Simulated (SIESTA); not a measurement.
Runs of SIESTA 5.4.2 on PbO (Litharge). Symmetry: P4/nmm, No. 129, tetragonal system. The conventional cell has a = 3.990 Å, b = 3.990 Å, c = 5.010 Å, α = 90.00°, β = 90.00°, γ = 90.00°. Around Pb (site symmetry 4mm) lie 4 O at 2.33 Å. O (site symmetry -4m2) has 4 Pb at 2.33 Å as nearest neighbours. 

```tsv
task	level	potentials or basis	cell	gap on the mesh (eV)	pressure (GPa)	largest force (eV/Å)
band structure	PBEsol	PseudoDojo 0.4 standard (PBEsol files), DZP (energy shift 0.003 Ry; two zetas on semicore shells)	as given	1.32	1.9	0.14
single point	PBEsol	PseudoDojo 0.4 standard (PBEsol files), DZP (energy shift 0.003 Ry; two zetas on semicore shells)	as given	1.32	1.9	0.14
band structure	PBE	PseudoDojo 0.4 standard (PBE files), DZP (energy shift 0.003 Ry; two zetas on semicore shells)	as given	(a)	5.6	0.43
single point	PBEsol	PseudoDojo 0.4 standard (PBEsol files), DZP (energy shift 0.003 Ry; two zetas on semicore shells)	atoms moved at random, drawn with an rms of 0.05 Å	1.27	1.5	0.32
```

Alike in all rows: no spin polarisation; k mesh 7 × 7 × 6; smearing fermi-dirac 0.05 eV; grid cutoff 800 Ry; energy shift 0.003 Ry.

Estimate the missing entries.

(a) 1.38.

Caveats: spin-orbit coupling is left out, which as a rule narrows the gap of such compounds by several tenths of an eV; the basis of atomic orbitals isn't converged, which shifts pressures, moduli and gaps; the mesh misses the band edges, which the band path finds closer together (some runs); an odd mesh through Γ misses points on the zone boundary, where band edges often lie (some runs).

A k mesh can miss the band edges, and the runs leave out spin-orbit coupling on Pb.

Wall times with 4 atoms in the input: PBE band structure, 82 s on one thread of Intel Xeon 6975P-C (Granite Rapids); PBEsol single point (2 runs), 2 to 2.2 min each on one thread of Intel Xeon Platinum 8488C (Sapphire Rapids); PBEsol band structure, 2.2 min on one thread of AMD EPYC 7R43 (Zen 3). Launch command of the longest: `siesta PbO.fdf > PbO.out 2>&1`. This isn't a like-for-like benchmark. The hosts were shared with other jobs.
